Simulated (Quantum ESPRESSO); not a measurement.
# Mn (P6_3/mmc) in Quantum ESPRESSO: reference runs

Reference runs on Mn: the cell as given and a disturbed copy.

Everything below comes from runs of Quantum ESPRESSO 7.5. Logs are shortened: lines on timing, memory, paths and dates and some standing lists are left out, and cuts for length are marked.

## 1. Starting point

Symmetry: P6_3/mmc, No. 194, hexagonal system. The conventional cell has a = 2.484 Å, b = 2.484 Å, c = 4.026 Å, α = 90.00°, β = 90.00°, γ = 120.00°. Around Mn (site symmetry -6m2) lie 12 Mn at 2.47 to 2.48 Å.

This isn't the form of Mn at room conditions, which is a 58-atom cubic cell.

## 2. Single point, PBEsol, collinear spin, ferromagnetic start

Contents of pw.in:

```
&CONTROL
  calculation = 'scf'
  prefix = 'pwscf'
  outdir = './tmp'
  pseudo_dir = './pseudo'
  tprnfor = .true.
  tstress = .true.
  disk_io = 'low'
/
&SYSTEM
  ibrav = 0
  celldm(1) = 8
  nat = 2
  ntyp = 1
  ecutwfc = 45
  ecutrho = 360
  nbnd = 25
  occupations = 'smearing'
  smearing = 'fd'
  degauss = 0.00367493
  nspin = 2
  starting_magnetization(1) = 0.2667
/
&ELECTRONS
  conv_thr = 4d-10
  electron_maxstep = 120
  mixing_beta = 0.3
/
ATOMIC_SPECIES
Mn    54.9380 mn_pbesol_v1.5.uspp.F.UPF
CELL_PARAMETERS alat
  0.5866762871038   0.0000000000000   0.0000000000000
 -0.2933381435637   0.5080765684405   0.0000000000000
  0.0000000000000   0.0000000000000   0.9510507342922
ATOMIC_POSITIONS crystal
Mn     0.3333333333    0.6666666667    0.2500000000
Mn     0.6666666667    0.3333333333    0.7500000000
K_POINTS automatic
12 12 7 0 0 0
```

Contents of pp_density.in:

```
&INPUTPP
  prefix = 'pwscf'
  outdir = './tmp'
  filplot = 'density.dat'
  plot_num = 0
/
&PLOT
  nfile = 1
  filepp(1) = 'density.dat'
  iflag = 3
  output_format = 6
  fileout = 'density.cube'
/
```

Contents of pp_potential.in:

```
&INPUTPP
  prefix = 'pwscf'
  outdir = './tmp'
  filplot = 'potential.dat'
  plot_num = 11
/
&PLOT
  nfile = 1
  filepp(1) = 'potential.dat'
  iflag = 3
  output_format = 6
  fileout = 'potential.cube'
/
```

Contents of pp_spin.in:

```
&INPUTPP
  prefix = 'pwscf'
  outdir = './tmp'
  filplot = 'spin.dat'
  plot_num = 6
/
&PLOT
  nfile = 1
  filepp(1) = 'spin.dat'
  iflag = 3
  output_format = 6
  fileout = 'spin.cube'
/
```

Potentials or basis: GBRV 1.5 PBEsol.

Run with:

```console
$ OMP_NUM_THREADS=1 mpirun -n 2 pw.x -nk 2 -in pw.in > pw.out
$ OMP_NUM_THREADS=1 mpirun -n 1 pp.x -in pp_density.in > pp_density.out
$ OMP_NUM_THREADS=1 mpirun -n 1 pp.x -in pp_potential.in > pp_potential.out
$ OMP_NUM_THREADS=1 mpirun -n 1 pp.x -in pp_spin.in > pp_spin.out
```

pw.out:

```text
This program is part of the open-source Quantum ESPRESSO suite
     for quantum simulation of materials; please cite
         "P. Giannozzi et al., J. Phys.:Condens. Matter 21 395502 (2009);
         "P. Giannozzi et al., J. Phys.:Condens. Matter 29 465901 (2017);
         "P. Giannozzi et al., J. Chem. Phys. 152 154105 (2020);
     in publications or presentations arising from this work. More details at

     Message from routine setup:
     using ibrav=0 with symmetry is DISCOURAGED, use correct ibrav instead

     K-points division:     npool     =       2
     Subspace diagonalization in iterative solution of the eigenvalue problem:
     a serial algorithm will be used

     G-vector sticks info
     --------------------
     sticks:   dense  smooth     PW     G-vecs:    dense   smooth      PW
     Sum         547     271     85                16683     5907    1099

     Using Slab Decomposition

     bravais-lattice index     =            0
     lattice parameter (alat)  =       8.0000  a.u.
     unit-cell volume          =     145.1448 (a.u.)^3
     number of atoms/cell      =            2
     number of atomic types    =            1
     number of electrons       =        30.00
     number of Kohn-Sham states=           25
     kinetic-energy cutoff     =      45.0000  Ry
     charge density cutoff     =     360.0000  Ry
     scf convergence threshold =      4.0E-10
     mixing beta               =       0.3000
     number of iterations used =            8  plain     mixing
     Exchange-correlation= SLA  PW   PSX  PSC
                           (   1   4  10   8   0   0   0)

     celldm(1)=   8.000000  celldm(2)=   0.000000  celldm(3)=   0.000000
     celldm(4)=   0.000000  celldm(5)=   0.000000  celldm(6)=   0.000000

     crystal axes: (cart. coord. in units of alat)
               a(1) = (   0.586676   0.000000   0.000000 )
               a(2) = (  -0.293338   0.508077   0.000000 )
               a(3) = (   0.000000   0.000000   0.951051 )

     reciprocal axes: (cart. coord. in units 2 pi/alat)
               b(1) = (  1.704518  0.984104 -0.000000 )
               b(2) = (  0.000000  1.968207  0.000000 )
               b(3) = (  0.000000 -0.000000  1.051469 )

     PseudoPot. # 1 for Mn read from file:
     mn_pbesol_v1.5.uspp.F.UPF
     Pseudo is Ultrasoft + core correction, Zval = 15.0
     Generated by new atomic code, or converted to UPF format
     Using radial grid of  859 points,  6 beta functions with:
                l(1) =   0
                l(2) =   0
                l(3) =   1
                l(4) =   1
                l(5) =   2
                l(6) =   2
     Q(r) pseudized with  8 coefficients,  rinner =    0.950   0.950   0.950
                                                       0.950   0.950

     atomic species   valence    mass     pseudopotential
     Mn               15.00    54.93800     Mn( 1.00)

     Starting magnetic structure
     atomic species   magnetization
     Mn              0.267

     24 Sym. Ops., with inversion, found (12 have fractional translation)

   Cartesian axes

     site n.     atom                  positions (alat units)
         1        Mn     tau(   1) = (  -0.0000000   0.3387177   0.2377627  )
         2        Mn     tau(   2) = (   0.2933381   0.1693589   0.7132881  )

     number of k points=    76  Fermi-Dirac smearing, width (Ry)=  0.0037
                       cart. coord. in units 2pi/alat
        k(    1) = (   0.0000000   0.0000000   0.0000000), wk =   0.0009921
        k(    2) = (   0.0000000   0.0000000   0.1502098), wk =   0.0019841
        k(    3) = (   0.0000000   0.0000000   0.3004196), wk =   0.0019841
        k(    4) = (   0.0000000   0.0000000   0.4506294), wk =   0.0019841
        k(    5) = (   0.0000000   0.1640173   0.0000000), wk =   0.0059524
        k(    6) = (   0.0000000   0.1640173   0.1502098), wk =   0.0119048
[... 68 lines left out ...]
        k(   75) = (   0.5681725   0.9841036   0.3004196), wk =   0.0039683
        k(   76) = (   0.5681725   0.9841036   0.4506294), wk =   0.0039683

     Dense  grid:    16683 G-vectors     FFT dimensions: (  30,  30,  48)

     Smooth grid:     5907 G-vectors     FFT dimensions: (  24,  24,  36)

     Check: negative core charge=   -0.000029
     Generating pointlists ...
     new r_m :   0.2408 (alat units)  1.9266 (a.u.) for type    1

     Initial potential from superposition of free atoms

     starting charge      28.9998, renormalised to      30.0000
     Starting wfcs are   26 randomized atomic wfcs

     Self-consistent Calculation

     iteration #  1     ecut=    45.00 Ry     beta= 0.30
     Davidson diagonalization with overlap
     ethr =  1.00E-02,  avg # of iterations =  5.0

     total energy              =    -421.63168203 Ry
     estimated scf accuracy    <       2.75565199 Ry

     total magnetization       =     3.09 Bohr mag/cell
     absolute magnetization    =     3.12 Bohr mag/cell

     iteration #  2     ecut=    45.00 Ry     beta= 0.30
     Davidson diagonalization with overlap
     ethr =  9.19E-03,  avg # of iterations =  1.9

     total energy              =    -422.04761747 Ry
     estimated scf accuracy    <       0.06177948 Ry

     total magnetization       =     4.58 Bohr mag/cell
     absolute magnetization    =     4.59 Bohr mag/cell

     iteration #  3     ecut=    45.00 Ry     beta= 0.30
     Davidson diagonalization with overlap
     ethr =  2.06E-04,  avg # of iterations =  2.7

     total energy              =    -422.08691614 Ry
     estimated scf accuracy    <       0.04771341 Ry

     total magnetization       =     4.07 Bohr mag/cell
     absolute magnetization    =     4.09 Bohr mag/cell

     iteration #  4     ecut=    45.00 Ry     beta= 0.30
     Davidson diagonalization with overlap
     ethr =  1.59E-04,  avg # of iterations =  1.3

     total energy              =    -422.12026843 Ry
     estimated scf accuracy    <       0.02775616 Ry

     total magnetization       =     2.68 Bohr mag/cell
     absolute magnetization    =     2.72 Bohr mag/cell

     iteration #  5     ecut=    45.00 Ry     beta= 0.30
     Davidson diagonalization with overlap
     ethr =  9.25E-05,  avg # of iterations =  1.6

     total energy              =    -422.12109733 Ry
     estimated scf accuracy    <       0.01528516 Ry

     total magnetization       =     1.62 Bohr mag/cell
     absolute magnetization    =     1.65 Bohr mag/cell

     iteration #  6     ecut=    45.00 Ry     beta= 0.30
     Davidson diagonalization with overlap
     ethr =  5.10E-05,  avg # of iterations =  2.1

     total energy              =    -422.15573039 Ry
     estimated scf accuracy    <       0.00200069 Ry

     total magnetization       =     0.03 Bohr mag/cell
     absolute magnetization    =     0.12 Bohr mag/cell

     iteration #  7     ecut=    45.00 Ry     beta= 0.30
     Davidson diagonalization with overlap
     ethr =  6.67E-06,  avg # of iterations =  2.5

     total energy              =    -422.15586457 Ry
     estimated scf accuracy    <       0.00058987 Ry

     total magnetization       =     0.26 Bohr mag/cell
     absolute magnetization    =     0.28 Bohr mag/cell

     iteration #  8     ecut=    45.00 Ry     beta= 0.30
     Davidson diagonalization with overlap
     ethr =  1.97E-06,  avg # of iterations =  2.6

     total energy              =    -422.15671905 Ry
     estimated scf accuracy    <       0.00063112 Ry

     total magnetization       =    -0.06 Bohr mag/cell
     absolute magnetization    =     0.06 Bohr mag/cell

     iteration #  9     ecut=    45.00 Ry     beta= 0.30
     Davidson diagonalization with overlap
     ethr =  1.97E-06,  avg # of iterations =  1.6

     total energy              =    -422.15442468 Ry
     estimated scf accuracy    <       0.00032557 Ry

     total magnetization       =    -0.21 Bohr mag/cell
     absolute magnetization    =     0.22 Bohr mag/cell

     iteration # 10     ecut=    45.00 Ry     beta= 0.30
     Davidson diagonalization with overlap
     ethr =  1.09E-06,  avg # of iterations =  2.2

     total energy              =    -422.15715002 Ry
     estimated scf accuracy    <       0.00031415 Ry

     total magnetization       =     0.21 Bohr mag/cell
     absolute magnetization    =     0.21 Bohr mag/cell

     iteration # 11     ecut=    45.00 Ry     beta= 0.30
     Davidson diagonalization with overlap
     ethr =  1.05E-06,  avg # of iterations =  1.6

     total energy              =    -422.15779593 Ry
     estimated scf accuracy    <       0.00000488 Ry

     total magnetization       =     0.01 Bohr mag/cell
     absolute magnetization    =     0.01 Bohr mag/cell

     iteration # 12     ecut=    45.00 Ry     beta= 0.30
     Davidson diagonalization with overlap
     ethr =  1.63E-08,  avg # of iterations =  2.0

     total energy              =    -422.15780203 Ry
     estimated scf accuracy    <       0.00001662 Ry

     total magnetization       =     0.03 Bohr mag/cell
     absolute magnetization    =     0.03 Bohr mag/cell

     iteration # 13     ecut=    45.00 Ry     beta= 0.30
     Davidson diagonalization with overlap
     ethr =  1.63E-08,  avg # of iterations =  1.5

     total energy              =    -422.15781142 Ry
     estimated scf accuracy    <       0.00000093 Ry

     total magnetization       =     0.01 Bohr mag/cell
     absolute magnetization    =     0.01 Bohr mag/cell

     iteration # 14     ecut=    45.00 Ry     beta= 0.30
     Davidson diagonalization with overlap
     ethr =  3.09E-09,  avg # of iterations =  1.5

     total energy              =    -422.15781174 Ry
     estimated scf accuracy    <       0.00000019 Ry

     total magnetization       =     0.00 Bohr mag/cell
     absolute magnetization    =     0.00 Bohr mag/cell

     iteration # 15     ecut=    45.00 Ry     beta= 0.30
     Davidson diagonalization with overlap
     ethr =  6.20E-10,  avg # of iterations =  2.0

     total energy              =    -422.15781205 Ry
     estimated scf accuracy    <       0.00000003 Ry

     total magnetization       =     0.00 Bohr mag/cell
     absolute magnetization    =     0.00 Bohr mag/cell

     iteration # 16     ecut=    45.00 Ry     beta= 0.30
     Davidson diagonalization with overlap
     ethr =  8.59E-11,  avg # of iterations =  1.6

     Magnetic moment per site  (integrated on atomic sphere of radius R)
     atom   1 (R=0.241)  charge= 13.4203  magn=  0.0000
     atom   2 (R=0.241)  charge= 13.4203  magn=  0.0000

     End of self-consistent calculation

     Number of k-points >= 100: set verbosity='high' to print the bands.

     the Fermi energy is    19.8375 ev

!    total energy              =    -422.15781206 Ry
     estimated scf accuracy    <          2.0E-10 Ry
     smearing contrib. (-TS)   =      -0.00160580 Ry
     internal energy E=F+TS    =    -422.15620626 Ry

     The total energy is F=E-TS. E is the sum of the following terms:
     one-electron contribution =    -153.74756404 Ry
     hartree contribution      =      95.66118940 Ry
     xc contribution           =     -52.48728964 Ry
     ewald contribution        =    -311.58254198 Ry

     total magnetization       =     0.00 Bohr mag/cell
     absolute magnetization    =     0.00 Bohr mag/cell

     convergence has been achieved in  16 iterations

     Forces acting on atoms (cartesian axes, Ry/au):

     atom    1 type  1   force =     0.00000000    0.00000000    0.00000000
     atom    2 type  1   force =     0.00000000   -0.00000000    0.00000000

     Total force =     0.000000     Total SCF correction =     0.000000

     Computing stress (Cartesian axis) and pressure

          total   stress  (Ry/bohr**3)                   (kbar)     P=     -118.94
  -0.00079863  -0.00000000   0.00000000         -117.48       -0.00        0.00
  -0.00000000  -0.00079863   0.00000000           -0.00     -117.48        0.00
   0.00000000   0.00000000  -0.00082826            0.00        0.00     -121.84

=------------------------------------------------------------------------------=
   JOB DONE.
=------------------------------------------------------------------------------=
```

Run time: 44 s. Hardware: 2 MPI ranks of Arm Neoverse V1, shared host; peak memory 0.2 GiB.

Results:

```yaml
Free_energy: -5743.7496 eV
Pressure: -11.9 GPa
Band_gap_on_the_k_mesh: none (metal or under the smearing width)
Net_moment: 0.00 μB per cell
Absolute_moment: 0.00 μB per cell
Valence_electrons_inside_the_program's_atomic_spheres: Mn 13.42
```

Caveat: the starting moments collapsed, and a magnetic state may lie lower.

## 3. Single point, PBEsol, collinear spin, ferromagnetic start (atoms moved at random, drawn with an rms of 0.05 Å)

Contents of pw.in:

```
&CONTROL
  calculation = 'scf'
  prefix = 'pwscf'
  outdir = './tmp'
  pseudo_dir = './pseudo'
  tprnfor = .true.
  tstress = .true.
  disk_io = 'nowf'
/
&SYSTEM
  ibrav = 0
  nat = 2
  ntyp = 1
  ecutwfc = 45
  ecutrho = 360
  nbnd = 25
  occupations = 'smearing'
  smearing = 'fd'
  degauss = 0.00367493
  nspin = 2
  starting_magnetization(1) = 0.2667
/
&ELECTRONS
  conv_thr = 4d-10
  electron_maxstep = 120
  mixing_beta = 0.3
/
ATOMIC_SPECIES
Mn    54.9380 mn_pbesol_v1.5.uspp.F.UPF
CELL_PARAMETERS angstrom
   2.4836457705    0.0000000000    0.0000000000
  -1.2418228853    2.1509003313    0.0000000000
   0.0000000000    0.0000000000    4.0261950000
ATOMIC_POSITIONS crystal
Mn     0.3406050000    0.6765870000    0.2463550000
Mn     0.7231940000    0.3678500000    0.7501900000
K_POINTS automatic
12 12 7 0 0 0
```

Potentials or basis: GBRV 1.5 PBEsol.

Run with:

```console
$ OMP_NUM_THREADS=1 mpirun -n 2 pw.x -nk 2 -in pw.in > pw.out
```

pw.out:

```text
This program is part of the open-source Quantum ESPRESSO suite
     for quantum simulation of materials; please cite
[... 10 lines left out ...]
     --------------------
     sticks:   dense  smooth     PW     G-vecs:    dense   smooth      PW
     Sum         547     271     85                16683     5907    1099

     Using Slab Decomposition

     bravais-lattice index     =            0
     lattice parameter (alat)  =       4.6934  a.u.
     unit-cell volume          =     145.1448 (a.u.)^3
     number of atoms/cell      =            2
     number of atomic types    =            1
     number of electrons       =        30.00
     number of Kohn-Sham states=           25
     kinetic-energy cutoff     =      45.0000  Ry
     charge density cutoff     =     360.0000  Ry
     scf convergence threshold =      4.0E-10
     mixing beta               =       0.3000
     number of iterations used =            8  plain     mixing
     Exchange-correlation= SLA  PW   PSX  PSC
                           (   1   4  10   8   0   0   0)

     celldm(1)=   4.693410  celldm(2)=   0.000000  celldm(3)=   0.000000
     celldm(4)=   0.000000  celldm(5)=   0.000000  celldm(6)=   0.000000

     crystal axes: (cart. coord. in units of alat)
               a(1) = (   1.000000   0.000000   0.000000 )
               a(2) = (  -0.500000   0.866025   0.000000 )
               a(3) = (   0.000000   0.000000   1.621083 )

     reciprocal axes: (cart. coord. in units 2 pi/alat)
               b(1) = (  1.000000  0.577350 -0.000000 )
               b(2) = (  0.000000  1.154701  0.000000 )
               b(3) = (  0.000000 -0.000000  0.616872 )

     PseudoPot. # 1 for Mn read from file:
     mn_pbesol_v1.5.uspp.F.UPF
     Pseudo is Ultrasoft + core correction, Zval = 15.0
     Generated by new atomic code, or converted to UPF format
[... 32 lines left out ...]

     Check: negative core charge=   -0.000029
     Generating pointlists ...
     new r_m :   0.3984 (alat units)  1.8699 (a.u.) for type    1

     Initial potential from superposition of free atoms

     starting charge      28.9998, renormalised to      30.0000
     Starting wfcs are   26 randomized atomic wfcs

     Self-consistent Calculation

     iteration #  1     ecut=    45.00 Ry     beta= 0.30
     Davidson diagonalization with overlap
     ethr =  1.00E-02,  avg # of iterations =  4.9

     total energy              =    -421.63456298 Ry
     estimated scf accuracy    <       2.74263244 Ry
[... 164 lines left out ...]
     iteration # 18     ecut=    45.00 Ry     beta= 0.30
     Davidson diagonalization with overlap
     ethr =  6.61E-12,  avg # of iterations =  2.0

     Magnetic moment per site  (integrated on atomic sphere of radius R)
     atom   1 (R=0.398)  charge= 13.2263  magn= -0.0036
     atom   2 (R=0.398)  charge= 13.2265  magn=  0.0037

     End of self-consistent calculation

     Number of k-points >= 100: set verbosity='high' to print the bands.

     the Fermi energy is    19.8455 ev

!    total energy              =    -422.15697585 Ry
     estimated scf accuracy    <          1.8E-10 Ry
     smearing contrib. (-TS)   =      -0.00165169 Ry
     internal energy E=F+TS    =    -422.15532416 Ry

     The total energy is F=E-TS. E is the sum of the following terms:
     one-electron contribution =    -153.86163318 Ry
     hartree contribution      =      95.72402818 Ry
     xc contribution           =     -52.49030951 Ry
     ewald contribution        =    -311.52740965 Ry

     total magnetization       =     0.00 Bohr mag/cell
     absolute magnetization    =     0.01 Bohr mag/cell

     convergence has been achieved in  18 iterations

     Forces acting on atoms (cartesian axes, Ry/au):

     atom    1 type  1   force =     0.00704919    0.00406380    0.00095626
     atom    2 type  1   force =    -0.00704919   -0.00406380   -0.00095626

     Total force =     0.011586     Total SCF correction =     0.000021

     Computing stress (Cartesian axis) and pressure

          total   stress  (Ry/bohr**3)                   (kbar)     P=     -116.37
  -0.00071282   0.00007760   0.00001486         -104.86       11.42        2.19
   0.00007760  -0.00080209   0.00000857           11.42     -117.99        1.26
   0.00001486   0.00000857  -0.00085830            2.19        1.26     -126.26

=------------------------------------------------------------------------------=
   JOB DONE.
=------------------------------------------------------------------------------=
```

It took 4.6 min on 2 MPI ranks of Arm Neoverse V1, shared host; peak memory 0.44 GiB.

Results:

- Free energy: -5743.7383 eV
- Pressure: -11.6 GPa
- Largest force: 0.211 eV/Å
- Band gap on the k mesh: none (metal or under the smearing width)
- Net moment: 0.00 μB per cell
- Absolute moment: 0.01 μB per cell
- Valence electrons inside the program's atomic spheres: Mn 13.23

Forces on the atoms (eV/Å):
```
Mn   0.181  0.104  0.025
Mn  -0.181 -0.104 -0.025
```

Levels at points of the mesh, in eV from the Fermi level:
Spin up:
```
            k point  band 13  band 14  band 15  band 16  band 17  band 18
 (0.00, 0.00, 0.00)    -0.88    -0.55    -0.35    -0.12     0.29     0.66
(0.00, -0.50, 0.00)    -1.15    -0.74    -0.42     1.88     1.97     2.03
(0.50, -0.50, 0.00)    -1.15    -0.74    -0.42     1.88     1.97     2.03
(-0.50, 0.00, 0.00)    -1.34    -1.10    -0.49     1.80     1.93     2.11
```
Spin down:
| k point | band 11 | band 12 | band 13 | band 14 | band 15 | band 16 | band 17 | band 18 | band 19 | band 20 |
| --- | --- | --- | --- | --- | --- | --- | --- | --- | --- | --- |
| (0.00, 0.00, 0.00) | -1.05 | -0.99 | -0.88 | -0.55 | -0.35 | -0.12 | 0.29 | 0.66 | 1.39 | 1.84 |
| (0.00, -0.50, 0.00) | -3.81 | -1.29 | -1.15 | -0.74 | -0.42 | 1.88 | 1.97 | 2.03 | 3.44 | 5.84 |
| (0.50, -0.50, 0.00) | -3.81 | -1.29 | -1.15 | -0.74 | -0.42 | 1.88 | 1.97 | 2.03 | 3.44 | 5.84 |
| (-0.50, 0.00, 0.00) | -3.45 | -1.53 | -1.34 | -1.10 | -0.49 | 1.80 | 1.93 | 2.11 | 3.90 | 5.30 |

Caveat: the starting moments collapsed, and a magnetic state may lie lower.
